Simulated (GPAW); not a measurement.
# Pd (Fm-3m) in GPAW: further runs, part 2 of 2

GPAW 26.7.0.

### 3 Relaxation of cell and atoms, PBEsol+D3

run.py

```python
from ase import Atoms
from ase.calculators.mixing import SumCalculator
from ase.filters import FrechetCellFilter
from ase.io import write
from ase.optimize import BFGS
from dftd3.ase import DFTD3
from gpaw import GPAW, PW, setup_paths

setup_paths.insert(0, '.')

atoms = Atoms(['Pd'],
              cell=[[0.0, 1.9465, 1.9465],
                    [1.9465, 0.0, 1.9465],
                    [1.9465, 1.9465, 0.0]],
              scaled_positions=[[0.0, 0.0, 0.0]],
              pbc=True)

calc = GPAW(mode=PW(600),
            xc='PBEsol',
            kpts={'size': (12, 12, 12), 'gamma': True},
            occupations={'name': 'fermi-dirac', 'width': 0.05},
            nbands=17,
            convergence={'density': 1e-05, 'forces': 0.0001},
            maxiter=150,
            txt='gpaw.txt')
atoms.calc = SumCalculator([calc, DFTD3(method='pbesol', damping='d3zero')])
opt = BFGS(FrechetCellFilter(atoms), trajectory='relax.traj', logfile='-')
done = opt.run(fmax=0.02, steps=60)
calc.write('gs.gpw')
write('result.traj', atoms)
print('Converged:', done)
print('Cell:', atoms.cell.cellpar().round(4))
print('Volume:', round(atoms.get_volume(), 4))
print(atoms.get_scaled_positions().round(5))
```

Potentials or basis: PAW data sets generated in the run's folder for this functional, pw.

Run with:

```console
gpaw-setup -f PBEsol Pd
OMP_NUM_THREADS=1 python run.py
```

gpaw.txt:

```text
__  _  _
 | _ |_)|_||  |
 |__||  | ||/\| - 26.7.0

Input parameters:
  mode=PW(ecut=600.0),
  convergence={'density': 1e-05, 'forces': 0.0001},
  kpts=MonkhorstPack(size=(12, 12, 12), gamma=True),
  maxiter=150,
  nbands=17,
  occupations=Occupations(name='fermi-dirac', width=0.05),
  xc=XC(name='PBEsol')

Diagonalizing LCAO Hamiltonian
Converting LCAO to pw mode

       Pd

Atoms  # Å, Bohr magnetons
|   | symbol |        x |        y |        z |    initial magnetic moments |
|---|--------|----------|----------|----------|-----------------------------|
| 0 |     Pd | 0.000000 | 0.000000 | 0.000000 | ( 0.0000,  0.0000,  0.0000) |

Unit cell  # Å
| periodic |        x |        y |        z |  lengths |    angles |
|----------|----------|----------|----------|----------|-----------|
|      yes | 0.000000 | 1.946500 | 1.946500 | 2.752767 | 60.000000 |
|      yes | 1.946500 | 0.000000 | 1.946500 | 2.752767 | 60.000000 |
|      yes | 1.946500 | 1.946500 | 0.000000 | 2.752767 | 60.000000 |

Number of symmetries: 48
Symmetry operations  # r_c * U_cc + t_c -> r_c
|    | kind |            matrix            |
|----|------|------------------------------|
|  0 |  σ   |  1, 0, 0,  1, 0,-1,  1,-1, 0 |
|  1 |  C2  |  1, 0, 0,  1,-1, 0,  1, 0,-1 |
|  2 |  E   |  1, 0, 0,  0, 1, 0,  0, 0, 1 |
|  3 |  σ   |  1, 0, 0,  0, 0, 1,  0, 1, 0 |
|  4 |  C4  |  1, 0,-1,  1, 0, 0,  1,-1, 0 |
|  5 |  S6  |  1, 0,-1,  1,-1, 0,  1, 0, 0 |
|  6 |  σ   |  1, 0,-1,  0, 1,-1,  0, 0,-1 |
|  7 |  C3  |  1, 0,-1,  0, 0,-1,  0, 1,-1 |
|  8 |  S6  |  1,-1, 0,  1, 0, 0,  1, 0,-1 |
|  9 |  C4  |  1,-1, 0,  1, 0,-1,  1, 0, 0 |
| 10 |  C3  |  1,-1, 0,  0,-1, 1,  0,-1, 0 |
| 11 |  σ   |  1,-1, 0,  0,-1, 0,  0,-1, 1 |
| 12 |  σ   |  0, 1, 0,  1, 0, 0,  0, 0, 1 |
| 13 |  C4  |  0, 1, 0,  0, 1,-1, -1, 1, 0 |
[... 144 lines left out ...]
SCF iterations
|iter     | |      energy | eigst |  dens |force |
|---------|-|-------------|-------|-------|------|
|iter:   1| |   -5.721736 | -0.10 |       |      |
|iter:   2| |   -5.450113 | -2.55 | -0.96 |      |
|iter:   3| |   -4.612340 | -1.42 | -1.01 |      |
|iter:   4| |   -4.601115 | -3.39 | -2.02 |      |
|iter:   5| |   -4.597270 | -3.96 | -2.18 |      |
|iter:   6| |   -4.597278c| -6.31 | -3.58 |      |
|iter:   7| |   -4.597279c| -7.12 | -4.13 |      |
|iter:   8| |   -4.597279c| -7.71c| -4.94 |      |
|iter:   9| |   -4.597279c| -8.53c| -5.58c|      |
|iter:  10| |   -4.597279c| -9.37c| -6.58c|-23.92c|

Converged in 10 steps
Energy contributions relative to reference atoms: (reference = -137160.600186)

Energy contributions:
  Kinetic:          -5.344195
  Coulomb:           0.463654
  Zero:             -0.148526
  External:          0.000000
  Xc:                0.441557
  Entropy:          -0.019540
  Spinorbit:         0.000000
  ----------------------------
  Free energy:      -4.607049
  Extrapolated:     -4.597279
[... 12 lines left out ...]
|          5 |         6.481 |     2.000 |
[... 9 lines left out ...]
|         15 |        39.494 |     0.000 |
|         16 |        39.494 |     0.000 |

No gap
No difference between direct/indirect transitions

Stress tensor  # eV/Ang^3
|        x |        y |        z |
|----------|----------|----------|
| 0.015594 | 0.000000 | 0.000000 |
| 0.000000 | 0.015594 | 0.000000 |
| 0.000000 | 0.000000 | 0.015594 |

Forces  # eV/Ang
|        x |        y |       z |
|----------|----------|---------|
| -0.00000 | -0.00000 | 0.00000 |  # Pd   0

Interpolating wave functions to new cell

       Pd

Atoms  # Å, Bohr magnetons
|   | symbol |         x |         y |        z |    initial magnetic moments |
|---|--------|-----------|-----------|----------|-----------------------------|
| 0 |     Pd | -0.000000 | -0.000000 | 0.000000 | ( 0.0000,  0.0000,  0.0000) |

Unit cell  # Å
| periodic |         x |         y |         z |  lengths |    angles |
|----------|-----------|-----------|-----------|----------|-----------|
|      yes | -0.000000 |  1.924738 |  1.924738 | 2.721991 | 60.000000 |
|      yes |  1.924738 | -0.000000 |  1.924738 | 2.721991 | 60.000000 |
|      yes |  1.924738 |  1.924738 | -0.000000 | 2.721991 | 60.000000 |

Number of symmetries: 48
Symmetry operations  # r_c * U_cc + t_c -> r_c
|    | kind |            matrix            |
|----|------|------------------------------|
|  0 |  σ   |  1, 0, 0,  1, 0,-1,  1,-1, 0 |
|  1 |  C2  |  1, 0, 0,  1,-1, 0,  1, 0,-1 |
|  2 |  E   |  1, 0, 0,  0, 1, 0,  0, 0, 1 |
|  3 |  σ   |  1, 0, 0,  0, 0, 1,  0, 1, 0 |
|  4 |  C4  |  1, 0,-1,  1, 0, 0,  1,-1, 0 |
|  5 |  S6  |  1, 0,-1,  1,-1, 0,  1, 0, 0 |
|  6 |  σ   |  1, 0,-1,  0, 1,-1,  0, 0,-1 |
|  7 |  C3  |  1, 0,-1,  0, 0,-1,  0, 1,-1 |
|  8 |  S6  |  1,-1, 0,  1, 0, 0,  1, 0,-1 |
|  9 |  C4  |  1,-1, 0,  1, 0,-1,  1, 0, 0 |
| 10 |  C3  |  1,-1, 0,  0,-1, 1,  0,-1, 0 |
| 11 |  σ   |  1,-1, 0,  0,-1, 0,  0,-1, 1 |
| 12 |  σ   |  0, 1, 0,  1, 0, 0,  0, 0, 1 |
| 13 |  C4  |  0, 1, 0,  0, 1,-1, -1, 1, 0 |
[... 144 lines left out ...]
SCF iterations
|iter     | |      energy | eigst |  dens |force |
|---------|-|-------------|-------|-------|------|
|iter:   1| |   -4.638806 | -1.00 |       |      |
|iter:   2| |   -4.626940 | -3.88 | -1.67 |      |
|iter:   3| |   -4.593626 | -2.93 | -1.73 |      |
|iter:   4| |   -4.594386 | -4.90 | -2.58 |      |
|iter:   5| |   -4.594964c| -5.30 | -2.83 |      |
|iter:   6| |   -4.594967c| -7.61c| -3.88 |      |
|iter:   7| |   -4.594968c| -7.72c| -4.13 |      |
|iter:   8| |   -4.594968c| -8.92c| -5.79c|      |
|iter:   9| |   -4.594968c| -9.55c| -6.21c|-24.86c|

Converged in 9 steps
Energy contributions relative to reference atoms: (reference = -137160.600186)

Energy contributions:
  Kinetic:          -3.032481
  Coulomb:          -1.427573
  Zero:             -0.147593
  External:          0.000000
  Xc:                0.021962
  Entropy:          -0.018567
  Spinorbit:         0.000000
  ----------------------------
  Free energy:      -4.604252
  Extrapolated:     -4.594968
[... 12 lines left out ...]
|          5 |         6.893 |     2.000 |
[... 9 lines left out ...]
|         15 |        40.726 |     0.000 |
|         16 |        40.726 |     0.000 |

No gap
No difference between direct/indirect transitions

Stress tensor  # eV/Ang^3
|         x |         y |         z |
|-----------|-----------|-----------|
| -0.028522 | -0.000000 | -0.000000 |
| -0.000000 | -0.028522 |  0.000000 |
| -0.000000 |  0.000000 | -0.028522 |

Forces  # eV/Ang
|       x |       y |        z |
|---------|---------|----------|
| 0.00000 | 0.00000 | -0.00000 |  # Pd   0

Interpolating wave functions to new cell

       Pd

Atoms  # Å, Bohr magnetons
|   | symbol |         x |         y |         z |    initial magnetic moments |
|---|--------|-----------|-----------|-----------|-----------------------------|
| 0 |     Pd | -0.000000 | -0.000000 | -0.000000 | ( 0.0000,  0.0000,  0.0000) |

Unit cell  # Å
| periodic |        x |        y |         z |  lengths |    angles |
|----------|----------|----------|-----------|----------|-----------|
|      yes | 0.000000 | 1.918378 |  1.918378 | 2.712996 | 60.000000 |
|      yes | 1.918378 | 0.000000 |  1.918378 | 2.712996 | 60.000000 |
|      yes | 1.918378 | 1.918378 | -0.000000 | 2.712996 | 60.000000 |

Number of symmetries: 48
Symmetry operations  # r_c * U_cc + t_c -> r_c
|    | kind |            matrix            |
|----|------|------------------------------|
|  0 |  σ   |  1, 0, 0,  1, 0,-1,  1,-1, 0 |
|  1 |  C2  |  1, 0, 0,  1,-1, 0,  1, 0,-1 |
|  2 |  E   |  1, 0, 0,  0, 1, 0,  0, 0, 1 |
|  3 |  σ   |  1, 0, 0,  0, 0, 1,  0, 1, 0 |
|  4 |  C4  |  1, 0,-1,  1, 0, 0,  1,-1, 0 |
|  5 |  S6  |  1, 0,-1,  1,-1, 0,  1, 0, 0 |
|  6 |  σ   |  1, 0,-1,  0, 1,-1,  0, 0,-1 |
|  7 |  C3  |  1, 0,-1,  0, 0,-1,  0, 1,-1 |
|  8 |  S6  |  1,-1, 0,  1, 0, 0,  1, 0,-1 |
|  9 |  C4  |  1,-1, 0,  1, 0,-1,  1, 0, 0 |
| 10 |  C3  |  1,-1, 0,  0,-1, 1,  0,-1, 0 |
| 11 |  σ   |  1,-1, 0,  0,-1, 0,  0,-1, 1 |
| 12 |  σ   |  0, 1, 0,  1, 0, 0,  0, 0, 1 |
| 13 |  C4  |  0, 1, 0,  0, 1,-1, -1, 1, 0 |
[... 144 lines left out ...]
SCF iterations
|iter     | |      energy | eigst |  dens |force |
|---------|-|-------------|-------|-------|------|
|iter:   1| |   -4.593779 | -2.04 |       |      |
|iter:   2| |   -4.592785 | -4.93 | -2.21 |      |
|iter:   3| |   -4.589941c| -4.02 | -2.27 |      |
|iter:   4| |   -4.590002c| -5.98 | -3.11 |      |
|iter:   5| |   -4.590049c| -6.37 | -3.36 |      |
|iter:   6| |   -4.590049c| -8.68c| -4.42 |      |
|iter:   7| |   -4.590050c| -8.80c| -4.67 |      |
|iter:   8| |   -4.590050c| -9.97c| -6.31c|      |
|iter:   9| |   -4.590050c|-10.53c| -6.78c|-25.55c|

Converged in 9 steps
Energy contributions relative to reference atoms: (reference = -137160.600186)

Energy contributions:
  Kinetic:          -2.282878
  Coulomb:          -2.040878
  Zero:             -0.147625
  External:          0.000000
  Xc:               -0.109519
  Entropy:          -0.018300
  Spinorbit:         0.000000
  ----------------------------
  Free energy:      -4.599200
  Extrapolated:     -4.590050
[... 12 lines left out ...]
|          5 |         7.017 |     2.000 |
[... 9 lines left out ...]
|         15 |        41.096 |     0.000 |
|         16 |        41.096 |     0.000 |

No gap
No difference between direct/indirect transitions

Stress tensor  # eV/Ang^3
|         x |         y |         z |
|-----------|-----------|-----------|
| -0.043163 |  0.000000 | -0.000000 |
|  0.000000 | -0.043163 | -0.000000 |
| -0.000000 | -0.000000 | -0.043163 |

Forces  # eV/Ang
|       x |       y |       z |
|---------|---------|---------|
| 0.00000 | 0.00000 | 0.00000 |  # Pd   0

# Writing to gs.gpw (mode='')
```

Hardware: 1 thread of Intel Xeon 6975P-C (Granite Rapids), shared host.

Results:

```
Free energy                            : -5.0897 eV
Relaxed volume                         : 14.12 Å³/atom
Relaxed cell                           : a = 2.713 Å, b = 2.713 Å, c = 2.713 Å, α = 60.00°, β = 60.00°, γ = 60.00°
Space group after relaxing (to 0.05 Å) : Fm-3m (No. 225)
Energy gained by relaxing              : 17.9 meV/atom
Ionic steps                            : 3
Pressure after relaxing                : 0.2 GPa
Band gap on the k mesh                 : none (metal or under the smearing width)
Dispersion energy per atom             : -0.490 eV
```

The path:
| step | energy change (eV) | largest force (eV/Å) | pressure (GPa) | volume (Å³) |
| --- | --- | --- | --- | --- |
| 1 | 0.0000 | 0.0000 | -8.55 | 14.75 |
| 2 | -0.0170 | 0.0000 | -2.01 | 14.26 |
| 3 | -0.0179 | 0.0000 | 0.17 | 14.12 |

Final structure:
```xyz
1
Lattice="0.0000 1.9184 1.9184 1.9184 0.0000 1.9184 1.9184 1.9184 0.0000" Properties=species:S:1:pos:R:3 pbc="T T T"
Pd    0.0000    0.0000    0.0000
```

Caveat: the real-space grid changes only in steps as the cell moves; pairwise dispersion overbinds metals, which lowers pressure and volume.

### 4 Relaxation of cell and atoms, PBEsol+D3(BJ)

Edit run.py of step 3 so:

```diff
@@ -25,3 +25,3 @@
             txt='gpaw.txt')
-atoms.calc = SumCalculator([calc, DFTD3(method='pbesol', damping='d3zero')])
+atoms.calc = SumCalculator([calc, DFTD3(method='pbesol', damping='d3bj')])
 opt = BFGS(FrechetCellFilter(atoms), trajectory='relax.traj', logfile='-')
```

Run with:

```console
gpaw-setup -f PBEsol Pd
OMP_NUM_THREADS=1 python run.py
```

Hardware: 1 thread of Intel Xeon 6975P-C (Granite Rapids), shared host.

The run converged. Its results:

```
Free energy                            : -5.2486 eV
Relaxed volume                         : 14.08 Å³/atom
Relaxed cell                           : a = 2.710 Å, b = 2.710 Å, c = 2.710 Å, α = 60.00°, β = 60.00°, γ = 60.00°
Space group after relaxing (to 0.05 Å) : Fm-3m (No. 225)
Energy gained by relaxing              : 21.0 meV/atom
Ionic steps                            : 3
Pressure after relaxing                : 0.2 GPa
Band gap on the k mesh                 : none (metal or under the smearing width)
Dispersion energy per atom             : -0.651 eV
```

Step by step:
| step | energy change (eV) | largest force (eV/Å) | pressure (GPa) | volume (Å³) |
| --- | --- | --- | --- | --- |
| 1 | 0.0000 | 0.0000 | -9.34 | 14.75 |
| 2 | -0.0200 | 0.0000 | -2.06 | 14.22 |
| 3 | -0.0210 | 0.0000 | 0.19 | 14.08 |

Final structure:
```
Pd
1.0
     0.00000    1.91637    1.91637
     1.91637    0.00000    1.91637
     1.91637    1.91637    0.00000
Pd
1
Cartesian
  0.0000 0.0000 0.0000
```

Levels at points of the mesh, in eV from the Fermi level:
```csv
k point,band 5,band 6,band 7,band 8,band 9,band 10,band 11,band 12
"(0.00, 0.00, 0.00)",-3.06,-3.06,-3.06,-1.30,-1.30,17.48,22.77,22.77
"(0.50, 0.50, 0.00)",-5.50,-0.02,0.34,0.34,3.27,11.23,13.71,13.71
"(0.50, 0.50, 0.50)",-3.11,-3.11,0.00,0.00,0.83,7.68,16.79,22.46
```

Caveat: the real-space grid changes only in steps as the cell moves; pairwise dispersion overbinds metals, which lowers pressure and volume.

### 5 Relaxation of cell and atoms, PBEsol+D3(BJ)+ATM

Edit run.py of step 4 so:

```diff
@@ -25,3 +25,3 @@
             txt='gpaw.txt')
-atoms.calc = SumCalculator([calc, DFTD3(method='pbesol', damping='d3bj')])
+atoms.calc = SumCalculator([calc, DFTD3(damping='d3bj', params_tweaks=dict(method='pbesol', atm=True))])
 opt = BFGS(FrechetCellFilter(atoms), trajectory='relax.traj', logfile='-')
```

Run with:

```console
gpaw-setup -f PBEsol Pd
OMP_NUM_THREADS=1 python run.py
```

Hardware: 1 thread of Intel Xeon 6975P-C (Granite Rapids), shared host.

Results (log left out):

```
Free energy                            : -5.1612 eV
Relaxed volume                         : 14.21 Å³/atom
Relaxed cell                           : a = 2.718 Å, b = 2.718 Å, c = 2.718 Å, α = 60.00°, β = 60.00°, γ = 60.00°
Space group after relaxing (to 0.05 Å) : Fm-3m (No. 225)
Energy gained by relaxing              : 13.7 meV/atom
Ionic steps                            : 3
Pressure after relaxing                : 0.1 GPa
Band gap on the k mesh                 : none (metal or under the smearing width)
Dispersion energy per atom             : -0.559 eV
```

The path:
```
step  energy change (eV)  largest force (eV/Å)  pressure (GPa)  volume (Å³)
   1              0.0000                0.0000           -7.54        14.75
   2             -0.0131                0.0000           -1.63        14.32
   3             -0.0137                0.0000            0.12        14.21
```

Final structure:
```
CELL_PARAMETERS angstrom
0.00000 1.92223 1.92223
1.92223 0.00000 1.92223
1.92223 1.92223 0.00000
ATOMIC_POSITIONS crystal
Pd 0.00000 0.00000 0.00000
```

Levels at points of the mesh, in eV from the Fermi level:
| k point | band 5 | band 6 | band 7 | band 8 | band 9 | band 10 | band 11 | band 12 |
| --- | --- | --- | --- | --- | --- | --- | --- | --- |
| (0.00, 0.00, 0.00) | -3.01 | -3.01 | -3.01 | -1.28 | -1.28 | 17.47 | 22.71 | 22.71 |
| (0.50, 0.50, 0.00) | -5.42 | -0.02 | 0.34 | 0.34 | 3.27 | 11.13 | 13.65 | 13.65 |
| (0.50, 0.50, 0.50) | -3.06 | -3.06 | 0.00 | 0.00 | 0.85 | 7.60 | 16.78 | 22.35 |

Caveat: the real-space grid changes only in steps as the cell moves; pairwise dispersion overbinds metals, which lowers pressure and volume.

### 6 Relaxation of cell and atoms, PBEsol+D4

Edit run.py of step 5 so:

```diff
@@ -5,3 +5,3 @@
 from ase.optimize import BFGS
-from dftd3.ase import DFTD3
+from dftd4.ase import DFTD4
 from gpaw import GPAW, PW, setup_paths
@@ -25,3 +25,3 @@
             txt='gpaw.txt')
-atoms.calc = SumCalculator([calc, DFTD3(damping='d3bj', params_tweaks=dict(method='pbesol', atm=True))])
+atoms.calc = SumCalculator([calc, DFTD4(method='pbesol')])
 opt = BFGS(FrechetCellFilter(atoms), trajectory='relax.traj', logfile='-')
```

Potentials or basis: PAW data sets generated in the run's folder for this functional, pw.

Run with:

```console
gpaw-setup -f PBEsol Pd
OMP_NUM_THREADS=1 python run.py
```

gpaw.txt:

```text
__  _  _
 | _ |_)|_||  |
 |__||  | ||/\| - 26.7.0

Input parameters:
  mode=PW(ecut=600.0),
  convergence={'density': 1e-05, 'forces': 0.0001},
  kpts=MonkhorstPack(size=(12, 12, 12), gamma=True),
  maxiter=150,
  nbands=17,
  occupations=Occupations(name='fermi-dirac', width=0.05),
  xc=XC(name='PBEsol')

Diagonalizing LCAO Hamiltonian
Converting LCAO to pw mode

       Pd

Atoms  # Å, Bohr magnetons
|   | symbol |        x |        y |        z |    initial magnetic moments |
|---|--------|----------|----------|----------|-----------------------------|
| 0 |     Pd | 0.000000 | 0.000000 | 0.000000 | ( 0.0000,  0.0000,  0.0000) |

Unit cell  # Å
| periodic |        x |        y |        z |  lengths |    angles |
|----------|----------|----------|----------|----------|-----------|
|      yes | 0.000000 | 1.946500 | 1.946500 | 2.752767 | 60.000000 |
[... 503 lines left out ...]
|  5 |  S6  |  1, 0,-1,  1,-1, 0,  1, 0, 0 |
|  6 |  σ   |  1, 0,-1,  0, 1,-1,  0, 0,-1 |
|  7 |  C3  |  1, 0,-1,  0, 0,-1,  0, 1,-1 |
|  8 |  S6  |  1,-1, 0,  1, 0, 0,  1, 0,-1 |
[... 149 lines left out ...]
SCF iterations
|iter     | |      energy | eigst |  dens |force |
|---------|-|-------------|-------|-------|------|
|iter:   1| |   -4.598557 | -2.48 |       |      |
|iter:   2| |   -4.598180 | -5.35 | -2.42 |      |
|iter:   3| |   -4.597093c| -4.44 | -2.48 |      |
|iter:   4| |   -4.597113c| -6.43 | -3.33 |      |
|iter:   5| |   -4.597130c| -6.79 | -3.58 |      |
|iter:   6| |   -4.597130c| -7.48c| -4.64 |      |
|iter:   7| |   -4.597131c| -7.47c| -4.88 |      |
|iter:   8| |   -4.597131c| -9.02c| -6.46c|      |
|iter:   9| |   -4.597131c|-10.28c| -6.87c|-25.27c|

Converged in 9 steps
Energy contributions relative to reference atoms: (reference = -137160.600186)

Energy contributions:
  Kinetic:          -3.511684
  Coulomb:          -1.035572
  Zero:             -0.147650
  External:          0.000000
  Xc:                0.107150
  Entropy:          -0.018750
  Spinorbit:         0.000000
  ----------------------------
  Free energy:      -4.606505
  Extrapolated:     -4.597131
[... 25 lines left out ...]
No gap
No difference between direct/indirect transitions

Stress tensor  # eV/Ang^3
|         x |         y |         z |
|-----------|-----------|-----------|
| -0.019244 | -0.000000 | -0.000000 |
| -0.000000 | -0.019244 | -0.000000 |
| -0.000000 | -0.000000 | -0.019244 |

Forces  # eV/Ang
|        x |        y |        z |
|----------|----------|----------|
| -0.00000 | -0.00000 | -0.00000 |  # Pd   0

# Writing to gs.gpw (mode='')
```

Results:

| Property | Result |
| --- | --- |
| Free energy | -4.9002 eV |
| Relaxed volume | 14.36 Å³/atom |
| Relaxed cell | a = 2.728 Å, b = 2.728 Å, c = 2.728 Å, α = 60.00°, β = 60.00°, γ = 60.00° |
| Space group after relaxing (to 0.05 Å) | Fm-3m (No. 225) |
| Energy gained by relaxing | 7.1 meV/atom |
| Ionic steps | 3 |
| Pressure after relaxing | 0.1 GPa |
| Band gap on the k mesh | none (metal or under the smearing width) |
| Dispersion energy per atom | -0.294 eV |

The path:
```tsv
step	energy change (eV)	largest force (eV/Å)	pressure (GPa)	volume (Å³)
1	0.0000	0.0000	-5.38	14.75
2	-0.0067	0.0000	-1.20	14.44
3	-0.0071	0.0000	0.06	14.35
```

Final structure:
```yaml
crystal:
  lattice:
    - [0.00000, 1.92897, 1.92897]
    - [1.92897, 0.00000, 1.92897]
    - [1.92897, 1.92897, 0.00000]
  atoms:
    - { symbol: Pd, position: [0.00000, 0.00000, 0.00000] }
```

Caveat: the real-space grid changes only in steps as the cell moves; pairwise dispersion overbinds metals, which lowers pressure and volume.

### 7 The runs side by side

| level | gap on the mesh (eV) | pressure (GPa) | relaxed volume (Å³/atom) |
| --- | --- | --- | --- |
| PBEsol | none | 0.0 | 14.56 |
| PBEsol+D3 | none | 0.2 | 14.12 |
| PBEsol+D3(BJ) | none | 0.2 | 14.08 |
| PBEsol+D3(BJ)+ATM | none | 0.1 | 14.21 |
| PBEsol+D4 | none | 0.1 | 14.36 |

Alike in all rows: task relaxation of cell and atoms; potentials or basis PAW data sets generated in the run's folder for this functional, pw; no spin polarisation; cell relaxed; k mesh 12 × 12 × 12; cutoff (eV) 600; smearing fermi-dirac 0.05 eV.

Caveats: the real-space grid changes only in steps as the cell moves; pairwise dispersion overbinds metals, which lowers pressure and volume (some runs).

Total energies depend on the potentials used, so only differences within one code and one set of settings carry meaning.
